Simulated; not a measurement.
Runs of the program on CdO (Monteponite). The structure is cubic, space group Fm-3m (No. 225). Conventional cell: a = 4.699 Å, b = 4.699 Å, c = 4.699 Å, α = 90.00°, β = 90.00°, γ = 90.00°. Cd (site symmetry m-3m) is surrounded by 6 O at 2.35 Å. Around O (site symmetry m-3m) lie 6 Cd at 2.35 Å.

| task | level | potentials or basis | spin | cell | k mesh | cutoff (eV) | smearing | points for each segment of the path | driver | mesh quality | gap on the mesh (eV) | pressure (GPa) |
| --- | --- | --- | --- | --- | --- | --- | --- | --- | --- | --- | --- | --- |
| band structure | wPBEh | built-in PAW | off | as given | 6 × 6 × 6 | 420 | fermi-dirac 0.05 eV | 4 | - | not flagged | 0.88 | (a) |
| band structure | BLYP+D4 | SSSP precision PAW | off | cell strained at random at fixed volume | 8 × 8 × 7 | 1361 | methfessel-paxton 0.1 eV | 14 | - | not flagged | none | 5.1 |
| band structure | BLYP+D4 | SSSP precision PAW | off | cell strained at random at fixed volume | 8 × 8 × 7 | 1361 | methfessel-paxton 0.1 eV | 14 | chain | not flagged | none | 5.1 |
| electrostatic potential | r2SCAN | NC | SOC, no magnetisation | as given | 10 × 10 × 10 | 1250 | methfessel-paxton 0.1 eV | - | chain | not flagged | 0.10 | 0.4 |

Task: Estimate the missing entries.

Result: (a) 1.2.

Caveats: pairwise dispersion overbinds metals, which lowers pressure and volume (some runs); the potentials were made for another functional, which shifts forces and pressure (some runs); the PAW data sets come from PBE, with cores solved anew for the run's functional, which leaves a small shift of forces and pressure (some runs); the thresholds are loose for stress (some runs).

A k mesh can miss the band edges, and rows without SOC leave out spin-orbit coupling on Cd.

A gap of «none» marks a metal or a gap under the smearing width.

Timing: 4 timed runs behind this (inputs of 2 atoms) took 22 to 89 s of wall time each, on 2 threads of Arm Neoverse V1 or Arm Neoverse V2. Among them: BLYP+D4 band structure (2 runs), 22 to 23 s each; wPBEh band structure, 89 s. Launch command of the longest: `dft run input.yaml --threads 2 --pin off --max-ram 5632MiB --backend cpu --events-out ev --progress --plain --runs-dir out`. Each time covers all that its run computed. The hosts were shared, so the times are rough. The program was a development build.
